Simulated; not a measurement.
Write the native input for the program that does the following.

| Quantity | Value |
| --- | --- |
| Task | density of states |
| Functional | PBEsol |
| Potentials or basis | all-electron LAPW, scalar-relativistic |
| Cutoff | 251 eV (chosen from the basis error) |
| Basis error allowed | 0.001 eV/atom |
| k mesh | 7 × 7 × 7 |
| Occupations | fermi-dirac, width 0.05 eV |
| Spin | no spin polarisation |
| Hubbard terms | Ag d U = 8 eV |

Crystal: AgI.

```
I Ag
1.0
     0.00000    3.23650    3.23650
     3.23650    0.00000    3.23650
     3.23650    3.23650    0.00000
I Ag
1 1
Cartesian
  4.8548 4.8548 4.8548
  0.0000 0.0000 0.0000
```

Measurements of this composition are mostly on another form, of space group No. 229.

The input as run:

input.yaml

```yaml
crystal:
  lattice:
    - [0.0, 3.2365, 3.2365]
    - [3.2365, 0.0, 3.2365]
    - [3.2365, 3.2365, 0.0]
  atoms:
    - { symbol: I, position: [0.75, 0.75, 0.75] }
    - { symbol: Ag, position: [0.0, 0.0, 0.0] }
kpoints:
  mp_grid: { grid: [7, 7, 7] }
scf:
  occupations: { method: fermi_dirac, width: 0.05 }
hamiltonian:
  xc: pbesol
  pseudopotentials: { kind: all_electron, lapw: { basis_error: 0.001 } }
  hubbard:
    sites: [{ species: Ag, l: d, u_eff: 8 }]
    double_counting: fll
    projectors: ortho-atomic
output:
  forces: true
  stress: true
  eigenvalues: true
  dos: { projected: false, de: 0.1, e_range: [-14, 8] }
  hubbard: {}
```

Potentials or basis: all-electron LAPW, scalar-relativistic.

Run with:

```bash
$ dft run input.yaml --threads 1 --pin off --max-ram 3072MiB --backend cpu --events-out ev --progress --plain --runs-dir out
```

It gave:

```json
{"Pressure": "0.7 GPa", "Band gap on the k mesh": "1.91 eV, direct"}
```

Caveat: U is the effective U less J, on atomic orbitals that reach past the spheres; spin-orbit coupling is left out, which moves the levels of the heavy elements.

Run time: 11 s on 1 thread of Intel(R) Xeon(R) Platinum 8488C (Sapphire Rapids), with other jobs on the host, peak memory 0.35 GiB.
